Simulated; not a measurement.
Runs of the program on Ag. Symmetry: Fm-3m, No. 225, cubic system. Conventional cell: a = 4.085 Å, b = 4.085 Å, c = 4.085 Å, α = 90.00°, β = 90.00°, γ = 90.00°. Ag (site symmetry m-3m) has 12 Ag at 2.89 Å as nearest neighbours.

```tsv
task	level	potentials or basis	spin	U	cell	cutoff (eV)	smearing	start of the occupations	double counting	hubbard projectors	sphere radius (all atoms)	basis error allowed	other keys	gap on the mesh (eV)	pressure (GPa)	moment (μB)
single point	r2SCAN-PBE	all-electron LAPW, scalar-relativistic	off	-	cell strained at random at fixed volume	250	tetrahedron	-	-	-	-	0.001 eV/atom	-	none	-1.2	-
single point	r2SCAN+D3(BJ)	all-electron LAPW, Dirac moment of small components	collinear, program default start	-	as given	240	fermi-dirac 0.1 eV	-	-	-	-	0.001 eV/atom	-	none	(a)	0.00
density of states	PBEsol+D3(BJ)+U	all-electron LAPW, scalar-relativistic	collinear, ferromagnetic start	Ag d U = 5.3 eV	as given	707	fermi-dirac 0.1 eV	auto	fll	ortho-atomic	0.867 Å	0.001 eV/atom	hamiltonian.pseudopotentials.lapw.muffin_tin_radii = 0.867	none	-5.2	0.00
single point	r2SCAN+D3(BJ)+U	all-electron LAPW, scalar-relativistic	off	Ag d U = 2 eV	cell strained at random at fixed volume	265	fermi-dirac 0.05 eV	auto	fll	ortho-atomic	-	0.0005 eV/atom	-	none	-0.2	-
```

Alike in all rows: k mesh 11 × 11 × 11.

Task: Fill in the values left out.

Result: (a) -1.3.

Caveats: pairwise dispersion overbinds metals, which lowers pressure and volume (some runs); the dispersion damping was fitted for another functional or another form of the correction (some runs); U is the effective U less J, on atomic orbitals that reach past the spheres (some runs); the U is typed as a test and isn't derived for this compound (some runs); with tetrahedron occupations forces and stress needn't match the slope of the energy (some runs); the starting moments weren't kept (some runs); U without spin polarisation on a metal has little footing (some runs).

A k mesh can miss the band edges, and the runs leave out spin-orbit coupling on Ag.

A gap of «none» marks a metal or a gap under the smearing width.

The runs don't all hold the same shells in valence.

Runs at the PBE level aren't shown here.

Cost: 4 timed runs behind this took 8.2 to 51 s of wall time each, on one thread of Intel Xeon 6975P-C (Granite Rapids). Among them: r2SCAN+D3(BJ) single point, 8.2 s; r2SCAN-PBE single point, 26 s; r2SCAN+D3(BJ)+U single point, 51 s. Launch command: `dft run input.yaml --threads 1 --pin off --max-ram 2560MiB --backend cpu --events-out ev --progress --plain --runs-dir out`. The times give a sense of scale, and aren't a controlled comparison. The hosts were shared, so the times are rough. The program was a development build.
